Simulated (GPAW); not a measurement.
Runs of GPAW 26.7.0 on NbB2. It takes space group P6/mmm (No. 191, hexagonal). The conventional cell has a = 3.086 Å, b = 3.086 Å, c = 3.306 Å, α = 90.00°, β = 90.00°, γ = 120.00°. Nb (site symmetry 6/mmm) has 12 B at 2.43 Å as nearest neighbours. B (site symmetry -6m2) has 3 B at 1.78 Å as nearest neighbours. 

```tsv
task	level	potentials or basis	spin	k mesh	smearing	band path	band points	spin axis theta (degrees)	spin axis phi (degrees)	soc after scf	gap on the mesh (eV)	pressure (GPa)
single point	PBE	GPAW PAW data sets (gpaw-data 1.2.1), pw	off	10 × 10 × 8	gaussian 0.05 eV	-	-	-	-	-	none	5.1
single point	PBE	GPAW PAW data sets (gpaw-data 1.2.1), pw	off	10 × 10 × 8	gaussian 0.027 eV	-	-	-	-	-	none	5.1
single point	PBE	GPAW PAW data sets (gpaw-data 1.2.1), pw	off	10 × 10 × 8	gaussian 0.026 eV	-	-	-	-	-	none	5.1
single point	PBE	GPAW PAW data sets (gpaw-data 1.2.1), pw	off	10 × 10 × 8	gaussian 0.025 eV	-	-	-	-	-	none	5.1
single point	PBE	GPAW PAW data sets (gpaw-data 1.2.1), pw	off	10 × 10 × 8	gaussian 0.029 eV	-	-	-	-	-	none	5.1
band structure	RPBE	the program's PAW data sets (release 1.2.1) made for this functional, pw	off	10 × 10 × 8	fermi-dirac 0.05 eV	GMKGALHA,LM,KH	80	-	-	-	-	(a)
band structure	PBEsol	PAW data sets generated in the run's folder for this functional, pw	SOC, no magnetisation	7 × 7 × 6	fermi-dirac 0.05 eV	GMKGALHA,LM,KH	60	54.7	45	second variation	-	-0.5
single point	PBE	GPAW PAW data sets (gpaw-data 1.2.1), pw	off	10 × 10 × 8	gaussian 0.021 eV	-	-	-	-	-	none	5.1
```

Alike in all rows: cell as given; cutoff (eV) 800.

Q: Estimate the missing entries.

A: (a) 9.6.

Caveats: spin-orbit coupling was added after a scalar SCF, so levels and gaps hold it while energy, forces, pressure and moments don't (some runs); this program's spin-orbit splittings come out too wide for heavy elements (some runs).

A k mesh can miss the band edges, and rows without SOC leave out spin-orbit coupling on Nb.

A gap of «none» marks a metal or a gap under the smearing width.

Wall-clock times with 3 atoms in the input: PBEsol band structure, 40 s; PBE single point (6 runs), 34 to 47 s each; RPBE band structure, 63 s. They ran on one thread of Arm Neoverse V1 or Arm Neoverse V2. This isn't a like-for-like benchmark. The hosts were shared, so the times are rough.
